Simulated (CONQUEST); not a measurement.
# CdTe (F-43m) in CONQUEST: a series of runs

The runs below take CdTe through single point, with PBE.

Program: CONQUEST 1.3. These are calculated values, not measurements. Logs are shortened: lines on timing, memory, paths and dates and some standing lists are left out, and cuts for length are marked.

## 1. The undisturbed crystal

Symmetry: F-43m, No. 216, cubic system. Conventional cell: a = 6.410 Å, b = 6.410 Å, c = 6.410 Å, α = 90.00°, β = 90.00°, γ = 90.00°. Around Te (site symmetry -43m) lie 4 Cd at 2.78 Å. Cd (site symmetry -43m) has 4 Te at 2.78 Å as nearest neighbours.

## 2. Single point, PBE (atoms moved at random, drawn with an rms of 0.05 Å)

Contents of Conquest_input:

```
IO.Title CdTe
IO.Coordinates coords.dat
IO.FractionalAtomicCoords T
IO.Iprint 2
IO.Iprint_init 1
General.NumberOfSpecies 2
General.PseudopotentialType hamann
AtomMove.TypeOfRun static
AtomMove.FullStress T
Grid.GridCutoff 120
DM.SolutionMethod diagon
Diag.MPMesh T
Diag.GammaCentred T
Diag.MPMeshX 6
Diag.MPMeshY 6
Diag.MPMeshZ 4
Diag.kT 0.00183747
minE.SCTolerance 1e-6
Basis.MultisiteSF T
Multisite.LFD T
Multisite.Smear T
SC.MaxIters 100
IO.AtomChargeOutput T
%block ChemicalSpeciesLabel
1 127.600 Te
2 112.410 Cd
%endblock
%block Te
Atom.NumberOfSupports 9
Atom.MultisiteRange 6.5
Atom.LFDRange 6.5
%endblock
%block Cd
Atom.NumberOfSupports 10
Atom.MultisiteRange 6.5
Atom.LFDRange 6.5
%endblock
```

Contents of coords.dat:

```
    8.5652865876     0.0000000000     0.0000000000
    0.0000000000     8.5652865876     0.0000000000
    0.0000000000     0.0000000000    12.1131444589
4
  0.4930960000   0.0009700000   0.7420370000 1 T T T
  0.9930960000   0.5009700000   0.2420370000 1 T T T
  0.4957520000   0.5015830000   0.5033630000 2 T T T
  0.9957520000   0.0015830000   0.0033630000 2 T T T
```

Potentials or basis: PseudoDojo NC PBE, DZP, multi-site functions of range 6.5 bohr, grid cutoff 120 Ha.

Run with:

```sh
$ Conquest
```

The log of the run:

```text
Simulation cell dimensions:     8.5653 a0 x     8.5653 a0 x    12.1131 a0

      Atomic coordinates (a0)
         Atom         X         Y         Z  Species
            1    4.2235    0.0083    8.9884        1
            2    8.5062    4.2910    2.9318        1
            3    4.2463    4.2962    6.0973        2
            4    8.5289    0.0136    0.0407        2

         Monkhorst-Pack mesh:   6 x   6 x   4 gamma-centred
        This calculation includes non-local pseudopotentials,
         with a maximum core radius of      6.95226475

    Job title: CdTe
    Job to be run: static calculation

    Ground state search:
      Support functions represented with PAO basis
      Multi-site SFs used with local filter diagonalisation
      Non-spin-polarised electrons
      Solving for the K matrix using diagonalisation
      Using Fermi-Dirac smearing

    Integration grid size:     48 x   48 x   60

    Integration grid spacing:  0.178 a0 x 0.178 a0 x 0.202 a0

    Number of species:  2
    --------------------------------------------------------
    |   #  mass (au)  Charge (e)  SF Rad (a0)  NSF  Label  |
    --------------------------------------------------------
    |   1    127.600      16.000       13.452    9  Te     |
    |   2    112.410      20.000       13.185   10  Cd     |
    --------------------------------------------------------

          PAOs are contracted to multi-site support functions
          SCF tolerance:                 0.00000100
          SCF iterations:               100

    The functional used will be GGA PBE96

           radial cut-off to be used is taken to be max PAO cut-off radius for this species:    6.952265

           greatest ang. mom. for making density from PAOs:  2

           radial cut-off to be used is taken to be max PAO cut-off radius for this species:    6.684721

           greatest ang. mom. for making density from PAOs:  2
    Minimum blocs/proc is     2160. Maximum blocs/proc is     2160
    set_atom_dens: In set_atomic_density, electrons :      72.000000000000
 matrix_size & matrix_size_padH =           38          38
    Init_SFcoeff: Time for making initial multi-site SF coeffficients:          19.45143600 ms

    Screened ion int: energy:    -446.599816208316 Ha

    new_SC_potl: Starting.  Tolerance:  0.10000E-05

    PulayMixSC: Starting Pulay mixing, A_up =  0.500 A_dn =  0.500
    PulayMixSC: Spin non-polarised calculation.
    Init_SFcoeff: Time for making initial multi-site SF coeffficients:          18.87384000 ms
          Harris-Foulkes Energy            :      -560.406505156135040 Ha
          (TS=0 as O(N) or entropic contribution is negligible)
          DFT Total Energy                 :      -560.357154308954136 Ha
          Total number of electrons        :        72.000000000000213
    PulayMixSC: Pulay iteration     1 residual:              0.11252E-02
    Init_SFcoeff: Time for making initial multi-site SF coeffficients:          18.20936200 ms
          Harris-Foulkes Energy            :      -560.385132123511312 Ha
          (TS=0 as O(N) or entropic contribution is negligible)
          DFT Total Energy                 :      -560.383865959568766 Ha
          Total number of electrons        :        72.000036012095180
    PulayMixSC: Pulay iteration     2 residual:              0.42494E-03
    Init_SFcoeff: Time for making initial multi-site SF coeffficients:          16.31926000 ms
          Harris-Foulkes Energy            :      -560.384355595190868 Ha
          (TS=0 as O(N) or entropic contribution is negligible)
          DFT Total Energy                 :      -560.384256335662030 Ha
          Total number of electrons        :        72.000052788273692
    PulayMixSC: Pulay iteration     3 residual:              0.19273E-03
    Init_SFcoeff: Time for making initial multi-site SF coeffficients:          17.04145400 ms
          Harris-Foulkes Energy            :      -560.384282083831408 Ha
          (TS=0 as O(N) or entropic contribution is negligible)
          DFT Total Energy                 :      -560.384280886109764 Ha
          Total number of electrons        :        72.000072026942007
    PulayMixSC: Pulay iteration     4 residual:              0.19195E-04
    Init_SFcoeff: Time for making initial multi-site SF coeffficients:          18.63005200 ms
          Harris-Foulkes Energy            :      -560.384283927316574 Ha
          (TS=0 as O(N) or entropic contribution is negligible)
          DFT Total Energy                 :      -560.384283915492347 Ha
          Total number of electrons        :        72.000073152046923
    PulayMixSC: Pulay iteration     5 residual:              0.26683E-05
    Init_SFcoeff: Time for making initial multi-site SF coeffficients:          15.77452600 ms
          Harris-Foulkes Energy            :      -560.384283795492934 Ha
          (TS=0 as O(N) or entropic contribution is negligible)
          DFT Total Energy                 :      -560.384283795037618 Ha
          Total number of electrons        :        72.000073405078652
    PulayMixSC: Pulay iteration     6 residual:              0.25950E-06
    PulayMixSC: Reached SCF tolerance of  0.25950E-06 after      6 iterations
      | Number of electrons      =        72.000073
      |* band energy as 2Tr[K.H] =       -90.320351152017977 Ha
      |  screened ion-ion energy =      -446.599816208315815 Ha
      |  Ha correction           =         1.946844746212476 Ha
      |  XC correction           =       -25.410964017891313 Ha
      |* Harris-Foulkes energy   =      -560.384283795492934 Ha
      |* DFT total energy        =      -560.384283795037618 Ha
      |  estimated accuracy      =        -0.000000000455316 Ha

    force: Forces on atoms (Ha/a0)
    force:  Atom   X              Y              Z
    force:     1   0.0010374280   0.0004110903   0.0080366681
    force:     2   0.0010374280   0.0004110903   0.0080366681
    force:     3  -0.0006936674  -0.0006557385  -0.0078428870
    force:     4  -0.0006936674  -0.0006557385  -0.0078428870

    force: Maximum force :        0.00803667(Ha/a0) on atom         2 in z direction
    force: Force Residual:        0.00800798 Ha/a0
    force: Total stress:         -3.74675095     0.00341149     0.22830125 GPa
                             0.00340527    -6.64840878    -0.07380531
                             0.22829821    -0.07381153    -5.06114629
    force: Average pressure:      5.15210201 GPa

    force: Finished force
    get_E_and_F: Change in energy during last step of electronic optimisation:  0.13182E-06

    BIBLIOGRAPHY: Please consider citing the following references in the conquest.bib file

    CONQUEST:         Bowler2002pt, Miyazaki2004, Nakata2020
    Basis:            Bowler2019, Nakata2014, Nakata2015
    DM:               Bowler:2006xr
    Pseudopotentials: Hamann2013, Bowler2019
    XC functional:    Perdew1996
```

Wall time 63 s (1 thread of Intel Xeon 6975P-C (Granite Rapids), shared host); peak memory 0.73 GiB.

Results:

- Free energy: -15248.8332 eV
- Pressure: 5.2 GPa
- Largest force: 0.417 eV/Å
- Band gap on the k mesh: 1.31 eV
- Mulliken charges: Te -0.80; Cd +0.80 e

Forces in eV/Å, atoms in the order of the input:
```
Te   0.053  0.021  0.413
Te   0.053  0.021  0.413
Cd  -0.036 -0.034 -0.403
Cd  -0.036 -0.034 -0.403
```

Caveat: Mulliken charges move with the basis; multi-site functions contract the basis, which raises the energy a little and makes forces and stress less exact; spin-orbit coupling is left out, which moves the levels of the heavy elements; the basis of atomic orbitals isn't converged, which shifts pressures, moduli and gaps. A k mesh can miss the band edges.

## 3. Single point, PBE (atoms moved at random, drawn with an rms of 0.05 Å)

Edit Conquest_input of step 2 so:

```diff
@@ -29,4 +29,4 @@
 Atom.NumberOfSupports 9
-Atom.MultisiteRange 6.5
-Atom.LFDRange 6.5
+Atom.MultisiteRange 8
+Atom.LFDRange 8
 %endblock
@@ -34,4 +34,4 @@
 Atom.NumberOfSupports 10
-Atom.MultisiteRange 6.5
-Atom.LFDRange 6.5
+Atom.MultisiteRange 8
+Atom.LFDRange 8
 %endblock
```

coords.dat is that of step 2.

Potentials or basis: PseudoDojo NC PBE, DZP, multi-site functions of range 8 bohr, grid cutoff 120 Ha.

Run with:

```sh
$ Conquest
```

It took 57 s on 1 thread of Intel Xeon 6975P-C (Granite Rapids), shared host; peak memory 0.74 GiB.

Results (log left out):

| Property | Result |
| --- | --- |
| Free energy | -15248.8332 eV |
| Pressure | 5.2 GPa |
| Largest force | 0.417 eV/Å |
| Band gap on the k mesh | 1.31 eV |
| Mulliken charges | Te -0.80; Cd +0.80 e |

Forces in eV/Å, atoms in the order of the input:
```
Te   0.053  0.021  0.413
Te   0.053  0.021  0.413
Cd  -0.036 -0.034 -0.403
Cd  -0.036 -0.034 -0.403
```

Caveat: Mulliken charges move with the basis; multi-site functions contract the basis, which raises the energy a little and makes forces and stress less exact; spin-orbit coupling is left out, which moves the levels of the heavy elements; the basis of atomic orbitals isn't converged, which shifts pressures, moduli and gaps. A k mesh can miss the band edges.

(Continued in part 2 of 2.)
